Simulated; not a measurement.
# EuCd2P2 (P-3m1): settings compared

Aim: see how the results for EuCd2P2 move with the level of theory and the settings. Levels: revPBE, BLYP, PBE. Tasks: relaxation of cell and atoms, single point.

Program: an electronic-structure code. These are calculated values, not measurements. Logs are shortened: lines on timing, memory, paths and dates and some standing lists are left out, and cuts for length are marked.

### 1 Starting point

It takes space group P-3m1 (No. 164, trigonal). Conventional cell: a = 4.340 Å, b = 4.340 Å, c = 7.133 Å, α = 90.00°, β = 90.00°, γ = 120.00°. Eu (site symmetry -3m) has 6 P at 3.06 Å as nearest neighbours. Around Cd (site symmetry 3m) lie 4 P at 2.64 to 2.79 Å. P (site symmetry 3m) has 4 Cd at 2.64 to 2.79 Å as nearest neighbours.

The cell is a database's computed one.

### 2 Relaxation of cell and atoms, revPBE, collinear spin, ferromagnetic start

input.yaml reads:

```yaml
crystal:
  lattice:
    - [4.3397285508, 0.0, 0.0]
    - [-2.1698642754, 3.7583151705, 0.0]
    - [0.0, 0.0, 7.13261692]
  atoms:
    - { symbol: Eu, position: [0.0, 0.0, 0.0], spin: 7.0 }
    - { symbol: Cd, position: [0.3333333333, 0.6666666667, 0.63840882] }
    - { symbol: Cd, position: [0.6666666667, 0.3333333333, 0.36159118] }
    - { symbol: P, position: [0.3333333333, 0.6666666667, 0.24702766] }
    - { symbol: P, position: [0.6666666667, 0.3333333333, 0.75297234] }
hamiltonian:
  xc: revpbe
  pseudopotentials: { kind: paw }
magnetization:
  spin_polarized: true
kpoints:
  mp_grid: { grid: [7, 7, 4] }
scf:
  occupations: { method: fermi_dirac, width: 0.05 }
output:
  forces: true
  stress: true
relax:
  f_tol: 0.01
  max_steps: 40
  cell: { stress_tol: 0.05 }
```

Potentials or basis: built-in PAW.

The run is started by

```
> dft run input.yaml --threads 2 --pin off --max-ram 5632MiB --backend cpu --events-out ev --progress --plain --runs-dir out
```

Output:

```text
Warning: RAYON_NUM_THREADS=2 ignored (pool sized by the plan → 2); use --threads N
Engine: dft, x86_64-unknown-linux-gnu
Pseudopotentials: kind: paw
Pseudopotential: Eu, paw, valence charge 17, recommended cutoff 420 eV (normal), Eu.paw
Pseudopotential: Cd, paw, valence charge 20, recommended cutoff 420 eV (normal), Cd.paw
Pseudopotential: P, paw, valence charge 5, recommended cutoff 420 eV (normal), P.paw
Functional definition: revPBE
  parameter kappa = 1.245
  parameter beta = 0.06672455060314922
  exchange = pbe_x(kappa = kappa, mu = beta*pi^2/3)
  correlation = pbe_c(beta = beta)
Crystal: 5 atoms, lattice volume = 116.333 Å³
Basis set: ecut = 420 eV, 2273 PW (Γ), exchange–correlation on 60×60×96 points (8 copies of the dense FFT grid, shifted against one another)
Bands: 45, of which v1, the nominal top of the filled ones, is band 34 counted from 1 (33 counted from 0)
Symmetry: 12 space group operations
Space group: P-3m1 (ITA 164), of the structure as read, at distance tolerance 4.9e-5 Å
Magnetic group: BNS 164.85 (UNI 1315), of the structure as read, at distance tolerance 4.9e-5 Å
k-points: 28 of 196
Non-local potential: Eu, projectors of the file, l = 0: 3, l = 1: 2, l = 2: 2, l = 3: 3
Non-local potential: Cd, projectors of the file, l = 0: 3, l = 1: 2, l = 2: 2, l = 3: 1
Non-local potential: P, projectors of the file, l = 0: 2, l = 1: 2, l = 2: 2
PAW form: soft (Blöchl's): semilocal exchange-correlation on the pseudo side does not see the compensation charge
PAW frozen core: Eu, regenerated for the run's functional, and the local potential with it (the file was generated under x = pbe(κ = 0.804, μ = 0.2195149727645171), c = pbe(β = 0.06672455060314922))
PAW frozen core: Cd, regenerated for the run's functional, and the local potential with it (the file was generated under x = pbe(κ = 0.804, μ = 0.2195149727645171), c = pbe(β = 0.06672455060314922))
PAW frozen core: P, regenerated for the run's functional, and the local potential with it (the file was generated under x = pbe(κ = 0.804, μ = 0.2195149727645171), c = pbe(β = 0.06672455060314922))
PAW one-centre angular grid: Eu, 590 points (default); XC on 64 Gauss nodes
PAW one-centre angular grid: Cd, 590 points (default); XC on 64 Gauss nodes
PAW one-centre angular grid: P, 110 points (default); XC on 64 Gauss nodes
Initial density: superposition of atomic densities (chi_scale 0.1, normalization cell)
Starting moments: Σ|m| = 7 μB on 1 of 5 sites
Initial wavefunctions: pseudopotential atomic-orbital guess
Functional: x = revpbe(κ = 1.245, μ = 0.2195149727645171), c = pbe(β = 0.06672455060314922)
SCF iter   1: F=—  HF=-26814.334133 eV  |F-HF|=—  |Δ(HF+E_count)|=         —  Δρ=3.52e-2 (↑3.52e-2 ↓2.43e-2)  dr2=6.95e0  dr2_m=4.29e-1  M=6.988 μB ∫|m|=7.103 μB  β_m=0.30  ethr=3.10e-3  ⟨swp⟩=6.5  Hψ=9402  notcnv=0  defer=1
Mixer restart at iter 1: flushing history
preconditioner: auto → Kerker (q_TF=auto, 2.489 Å⁻¹)  [metal: Δε(μ)=0.025 eV  Ē_g=10.653 eV  σ=0.050 eV  W_gap=0.12  n_scr=34 (ndim 8)  ℏωp=24.1 eV  f_vac=0.010  D(μ)=3.58/eV (n_scr^D=22)]
[... 92 lines left out ...]
SCF iter   8: F=—  HF=-26813.980648 eV  |F-HF|=—  |Δ(HF+E_count)|=  7.64e-10  Δρ=3.67e-8 (↑3.10e-8 ↓3.67e-8)  dr2=6.94e-12  dr2_m=4.01e-14  M=6.965 μB ∫|m|=7.098 μB  β_m=0.97  ethr=1.43e-12  ⟨swp⟩=2.1  Hψ=4010  notcnv=0
SCF iter   9: F=—  HF=-26813.980648 eV  |F-HF|=—  |Δ(HF+E_count)|=    0.00e0  Δρ=5.77e-8 (↑5.77e-8 ↓1.12e-8)  dr2=4.77e-12  dr2_m=9.11e-13  M=6.965 μB ∫|m|=7.098 μB  β_m=0.99  ethr=1.00e-12  ⟨swp⟩=1.0  Hψ=2520  notcnv=0
SCF iter  10: F=-26813.980648 eV  HF=-26813.980648 eV  |F-HF|=0.00e0  |Δ(HF+E_count)|=    0.00e0  Δρ=5.83e-8 (↑5.83e-8 ↓5.02e-9)  dr2=5.34e-12  dr2_m=8.92e-13  M=6.965 μB ∫|m|=7.098 μB  ethr=1.00e-12  ⟨swp⟩=3.0  Hψ=7822  notcnv=0
SCF 6 converged in 10 iterations: F = -26813.980648 eV  dr2 = 5.34e-12
relax step   6: F+E_penalty+E_count = -26813.98064785 eV  Δ(F+E_penalty+E_count) = -1.463e-3 eV  max|allowed force component| = 2.406e-3 eV/Å  Δτ_max = 0.0000 Å  P = +0.002 GPa  Ω = 120.406 Å³  stress off target by 6.84e-3 GPa  SCF on the basis re-selected at this cell (its energy is not comparable with the rows above)  (10 SCF iters)
basis re-selected at this cell: Δ(F+E_penalty+E_count) = -1.463e-3 eV, ΔP = -0.001 GPa vs the last step (what re-selecting the basis moved, of the pressure what is left beyond the Pulay correction that the steps carried, after the strain that the cell walked since its last selection, with what the two solves' SCF thresholds leave and, on support functions, any second-order correction that the steps lacked; it is no measure of the basis error at this ecutwfc). This SCF's stress stands 6.84e-3 GPa from its target on what of the cell is left free (relax.cell.stress_tol is 5.00e-2 GPa) and its largest allowed force component is 2.41e-3 eV/Å (relax.f_tol is 1.00e-2 eV/Å): within both
SCF converged after 10 iterations
Magnetization: 6.9651 μB (36.9826 up, 30.0174 down)
Absolute magnetization: 7.1015 μB (∫|ρ↑−ρ↓|, with the PAW one-centre terms)
Spin contamination: 0.0186 ħ² per cell (⟨S²⟩ above its minimum at these occupations)
Per-site moments (μB) at R_I (Å): [(6.78688561569569, 1.2749325137232586), (0.0019187764103832535, 1.1029346433629625), (0.0019187764103832, 1.1029346433629625), (-0.023750970968310733, 1.1029346433629625), (-0.023750970968310196, 1.1029346433629625)]
Free energy (F): -26813.980648 eV
Harris-Foulkes:  -26813.980648 eV  (|F-HF|=0.00e0)
Internal energy: -26813.971086 eV  (E = F + TS)
E sigma→0 (E₀):  -26813.975867 eV
Entropy (-TS):   -0.009562 eV (-1.912 meV/atom)
Fermi energy:    11.131184 eV
--- Per-component energies (eV) ---
  E_band       = -907.954914
  E_kinetic    = 1499.505581
  E_local      = -9585.348056  (includes V_loc(G=0)·N_el)
  E_nonlocal   = 603.105932
  E_hartree    = 4328.305319
  E_xc         = -655.460916
  E_vxc        = -768.713971  (∫ρ·V_xc dr)
  E_paw        = -15715.068377  (= ΣΔE_a)
  E_vpaw       = -1313.114979  (= ΣTr[D̂ρ^β])
  E_aug_tail   = 0.000034  (compensation charges beyond the density's cutoff)
  E_ewald      = -7288.711576
  E_core_change = -0.299026  (= ΣΔE_core)
  E_smearing   = -0.009562  (= −TS)
  E_closure    = -0.000000  (closes the sum)
  Σ components = -26813.980648   (vs F -26813.980648, Δ=0.00e0)
--- Forces (eV/Å), atoms counted from 1 ---
  atom   1  Eu     0.00000000     0.00000000     0.00000000
  atom   2  Cd     0.00000000     0.00000000     0.00105713
  atom   3  Cd     0.00000000    -0.00000000    -0.00105713
  atom   4  P      0.00000000     0.00000000     0.00240581
  atom   5  P      0.00000000    -0.00000000    -0.00240581
  max |Σ_I F_I| component: 1.85e-17 eV/Å
--- Stress (GPa, compression-positive) ---
        0.006845       0.000000       0.000000
        0.000000       0.006845      -0.000000
        0.000000      -0.000000      -0.006666
  P = ⅓ Tr σ = 0.0023 GPa (0.023 kbar)
--- Relaxed structure (5 steps of the walk, 5 accepted, 1 SCFs on fresh bases) ---
  F+E_penalty+E_count = -26813.98064785 eV   max|allowed force component| = 2.406e-3 eV/Å   (the final SCF, on the basis selected at the relaxed cell)
  cell:  # Å, volume = 120.4057 Å³
    - [4.400943671150803, 0.0, 0.0]
    - [-2.2004718355754016, 3.811329019840944, 3.657429193196194e-33]
    - [0.0, 6.9411531932667e-33, 7.178350339674295]
  atoms:
    - { symbol: Eu, position: [-8.252225070622459e-35, -6.14934040497362e-35, 4.118046071574423e-84] }
    - { symbol: Cd, position: [0.3333333333333333, 0.6666666666666666, 0.6388884100837235] }
    - { symbol: Cd, position: [0.6666666666666666, 0.3333333333333333, 0.3611115899162764] }
    - { symbol: P, position: [0.3333333333333333, 0.6666666666666666, 0.24514233635286334] }
    - { symbol: P, position: [0.6666666666666666, 0.3333333333333333, 0.7548576636471368] }
```

Wall time 28 s (2 threads of AMD EPYC 9R14 (Zen 4), shared host); peak memory 0.64 GiB.

What came out:

```yaml
Free_energy: -26813.9806 eV
Relaxed_volume: 24.08 Å³/atom
Relaxed_cell: a = 4.401 Å, b = 4.401 Å, c = 7.178 Å, α = 90.00°, β = 90.00°, γ = 120.00°
Space_group_after_relaxing_to_0.05_Å: P-3m1 (No. 164)
Energy_gained_by_relaxing: 5.8 meV/atom
Ionic_steps: 6
Pressure_after_relaxing: 0.0 GPa
Net_moment: 6.97 μB per cell
Absolute_moment: 7.10 μB per cell
Site_moments: Eu +6.79; Cd +0.00; P -0.02 μB
```

Forces on the atoms (eV/Å):
```
Eu   0.000  0.000  0.000
Cd   0.000  0.000  0.001
Cd   0.000  0.000 -0.001
P    0.000  0.000  0.002
P    0.000  0.000 -0.002
```

Step by step:
```
step  energy change (eV)  largest force (eV/Å)  volume (Å³)
   1              0.0000                0.1655       116.33
   2             -0.0202                0.1130       121.75
   3             -0.0274                0.0260       120.56
   4             -0.0277                0.0084       120.36
   5             -0.0278                0.0022       120.41
   6             -0.0292                0.0024       120.41
```

Final structure:
```
CELL_PARAMETERS angstrom
4.40094 0.00000 0.00000
-2.20047 3.81133 0.00000
0.00000 0.00000 7.17835
ATOMIC_POSITIONS crystal
Eu 0.00000 0.00000 0.00000
Cd 0.33333 0.66667 0.63889
Cd 0.66667 0.33333 0.36111
P 0.33333 0.66667 0.24514
P 0.66667 0.33333 0.75486
```

Caveat: the plane-wave basis is chosen anew once the cell has moved, so the energies of steps on either side of that aren't comparable; spin-orbit coupling is left out, which moves the levels of the heavy elements; a cell with one magnetic atom can't hold antiferromagnetic order, which such compounds often take; without U or exact exchange the f levels are misplaced, which can close gaps and shift moments and volumes; the PAW data sets come from PBE, with cores solved anew for the run's functional, which leaves a small shift of forces and pressure. The state reached can hang on the start; a lower one may exist.

### 3 Relaxation of cell and atoms, BLYP, collinear spin, ferromagnetic start

Edit input.yaml of step 2 so:

```diff
@@ -12,3 +12,3 @@
 hamiltonian:
-  xc: revpbe
+  xc: blyp
   pseudopotentials: { kind: paw }
```

Potentials or basis: built-in PAW.

The run is started by

```
> dft run input.yaml --threads 2 --pin off --max-ram 5632MiB --backend cpu --events-out ev --progress --plain --runs-dir out
```

Output:

```text
Warning: RAYON_NUM_THREADS=2 ignored (pool sized by the plan → 2); use --threads N
[... 5 set-up lines as earlier in the session ...]
Functional definition: BLYP
  parameter beta = 0.0042
  parameter a = 0.04918
  parameter b = 0.132
  parameter c = 0.2533
  parameter d = 0.349
  exchange = b88_x(beta = beta)
  correlation = lyp_c(a = a, b = b, c = c, d = d)
Crystal: 5 atoms, lattice volume = 116.333 Å³
Basis set: ecut = 420 eV, 2273 PW (Γ), exchange–correlation on 60×60×96 points (8 copies of the dense FFT grid, shifted against one another)
Bands: 45, of which v1, the nominal top of the filled ones, is band 34 counted from 1 (33 counted from 0)
[... 2 set-up lines as earlier in the session ...]
[... 137 lines left out ...]
  E_aug_tail   = 0.000032  (compensation charges beyond the density's cutoff)
  E_ewald      = -7188.919058
  E_core_change = 0.341821  (= ΣΔE_core)
  E_smearing   = -0.010101  (= −TS)
  E_closure    = -0.000000  (closes the sum)
  Σ components = -26850.137641   (vs F -26850.137641, Δ=0.00e0)
--- Forces (eV/Å), atoms counted from 1 ---
  atom   1  Eu     0.00000000     0.00000000     0.00000000
  atom   2  Cd    -0.00000000    -0.00000000     0.00067867
  atom   3  Cd    -0.00000000     0.00000000    -0.00067867
  atom   4  P      0.00000000    -0.00000000     0.00508167
  atom   5  P      0.00000000     0.00000000    -0.00508167
  max |Σ_I F_I| component: 1.85e-17 eV/Å
--- Stress (GPa, compression-positive) ---
        0.020423       0.000000      -0.000000
        0.000000       0.020423      -0.000000
        0.000000      -0.000000      -0.021034
  P = ⅓ Tr σ = 0.0066 GPa (0.066 kbar)
--- Relaxed structure (5 steps of the walk, 5 accepted, 1 SCFs on fresh bases) ---
  F+E_penalty+E_count = -26850.13764128 eV   max|allowed force component| = 5.082e-3 eV/Å   (the final SCF, on the basis selected at the relaxed cell)
  cell:  # Å, volume = 125.6481 Å³
    - [4.456322046359377, 0.0, 0.0]
    - [-2.2281610231796884, 3.8592880995918755, -8.698750513547707e-33]
    - [0.0, -1.650868867587756e-32, 7.305875599474996]
  atoms:
    - { symbol: Eu, position: [7.872160090142847e-35, -6.149340404973617e-35, 1.9456796801887481e-19] }
    - { symbol: Cd, position: [0.3333333333333333, 0.6666666666666666, 0.639822631819452] }
    - { symbol: Cd, position: [0.6666666666666666, 0.3333333333333333, 0.3601773681805482] }
    - { symbol: P, position: [0.3333333333333333, 0.6666666666666666, 0.2454633374697] }
    - { symbol: P, position: [0.6666666666666666, 0.3333333333333333, 0.7545366625303] }
```

It took 29 s on 2 threads of AMD EPYC 9R14 (Zen 4), shared host; peak memory 0.65 GiB.

Results:

```
Free energy                            : -26850.1376 eV
Relaxed volume                         : 25.13 Å³/atom
Relaxed cell                           : a = 4.456 Å, b = 4.456 Å, c = 7.306 Å, α = 90.00°, β = 90.00°, γ = 120.00°
Space group after relaxing (to 0.05 Å) : P-3m1 (No. 164)
Energy gained by relaxing              : 25.7 meV/atom
Ionic steps                            : 6
Pressure after relaxing                : 0.0 GPa
Largest force after relaxing           : 0.005 eV/Å
Net moment                             : 6.95 μB per cell
Absolute moment                        : 7.05 μB per cell
Site moments                           : Eu +6.80; Cd +0.00; P -0.02 μB
```

Forces on the atoms (eV/Å):
```
Eu   0.000  0.000  0.000
Cd   0.000  0.000  0.001
Cd   0.000  0.000 -0.001
P    0.000  0.000  0.005
P    0.000  0.000 -0.005
```

The path:
```
step  energy change (eV)  largest force (eV/Å)  volume (Å³)
   1              0.0000                0.2531       116.33
   2             -0.0987                0.1644       129.02
   3             -0.1235                0.0361       126.26
   4             -0.1247                0.0130       125.56
   5             -0.1249                0.0049       125.65
   6             -0.1284                0.0051       125.65
```

Final structure:
```
CELL_PARAMETERS angstrom
4.45632 0.00000 0.00000
-2.22816 3.85929 0.00000
0.00000 0.00000 7.30588
ATOMIC_POSITIONS crystal
Eu 0.00000 0.00000 0.00000
Cd 0.33333 0.66667 0.63982
Cd 0.66667 0.33333 0.36018
P 0.33333 0.66667 0.24546
P 0.66667 0.33333 0.75454
```

Caveat: the plane-wave basis is chosen anew once the cell has moved, so the energies of steps on either side of that aren't comparable; spin-orbit coupling is left out, which moves the levels of the heavy elements; a cell with one magnetic atom can't hold antiferromagnetic order, which such compounds often take; without U or exact exchange the f levels are misplaced, which can close gaps and shift moments and volumes; the PAW data sets come from PBE, with cores solved anew for the run's functional, which leaves a small shift of forces and pressure.

### 4 Single point, PBE, collinear spin, ferromagnetic start

Edit input.yaml of step 3 so:

```diff
@@ -12,3 +12,3 @@
 hamiltonian:
-  xc: blyp
+  xc: pbe
   pseudopotentials: { kind: paw }
@@ -19,3 +19,3 @@
 scf:
-  occupations: { method: fermi_dirac, width: 0.05 }
+  occupations: { method: gaussian, width: 0.012 }
 output:
@@ -23,5 +23,2 @@
   stress: true
-relax:
-  f_tol: 0.01
-  max_steps: 40
-  cell: { stress_tol: 0.05 }
+  eigenvalues: true
```

The run is started by

```
> dft run input.yaml --threads 2 --pin off --max-ram 5632MiB --backend cpu --events-out ev --progress --plain --runs-dir out
```

It took 7.7 s on 2 threads of AMD EPYC 9R14 (Zen 4), shared host; peak memory 0.61 GiB.

The run converged. Its results:

* Free energy: -26789.9019 eV
* Pressure: 0.5 GPa
* Largest force: 0.156 eV/Å
* Band gap on the k mesh: none (metal or under the smearing width)
* Net moment: 6.98 μB per cell
* Absolute moment: 7.11 μB per cell
* Site moments: Eu +6.78; Cd +0.00; P -0.02 μB

Forces on the atoms (eV/Å):
```
Eu   0.000  0.000  0.000
Cd   0.000  0.000  0.015
Cd   0.000  0.000 -0.015
P    0.000  0.000 -0.156
P    0.000  0.000  0.156
```

Stress tensor (GPa, compression positive):
```
0.63 0.00 0.00
0.00 0.63 0.00
0.00 0.00 0.13
```

Levels at points of the mesh, in eV from the Fermi level:
Spin up:
```csv
k point,band 35,band 36,band 37,band 38,band 39,band 40
"(0.00, 0.00, 0.00)",-0.24,0.01,0.09,0.09,0.33,1.09
"(0.00, 0.00, -0.50)",-0.25,-0.13,-0.07,-0.07,1.02,1.47
```
Spin down:
```
            k point  band 27  band 28  band 29  band 30  band 31  band 32  band 33  band 34
 (0.00, 0.00, 0.00)    -2.25    -1.15    -1.02    -1.02    -0.07     0.14     1.62     1.93
(0.00, 0.00, -0.50)    -1.88    -1.88    -1.59    -1.59     0.02     1.01     2.02     2.02
```

Caveat: spin-orbit coupling is left out, which moves the levels of the heavy elements; a cell with one magnetic atom can't hold antiferromagnetic order, which such compounds often take; without U or exact exchange the f levels are misplaced, which can close gaps and shift moments and volumes.

### 5 The runs side by side

| task | level | cell | smearing | pressure (GPa) | moment (μB) | relaxed volume (Å³/atom) | largest force (eV/Å) |
| --- | --- | --- | --- | --- | --- | --- | --- |
| relaxation of cell and atoms | revPBE | relaxed | fermi-dirac 0.05 eV | 0.0 | 6.97 | 24.08 | - |
| relaxation of cell and atoms | BLYP | relaxed | fermi-dirac 0.05 eV | 0.0 | 6.95 | 25.13 | 0.01 |
| single point | PBE | as given | gaussian 0.012 eV | 0.5 | 6.98 | - | 0.16 |

Alike in all rows: potentials or basis built-in PAW; spin collinear, ferromagnetic start; k mesh 7 × 7 × 4; cutoff (eV) 420.

Caveats: spin-orbit coupling is left out, which moves the levels of the heavy elements; a cell with one magnetic atom can't hold antiferromagnetic order, which such compounds often take; without U or exact exchange the f levels are misplaced, which can close gaps and shift moments and volumes; the plane-wave basis is chosen anew once the cell has moved, so the energies of steps on either side of that aren't comparable (some runs); the PAW data sets come from PBE, with cores solved anew for the run's functional, which leaves a small shift of forces and pressure (some runs).

Total energies depend on the potentials used, so only differences within one code and one set of settings carry meaning.
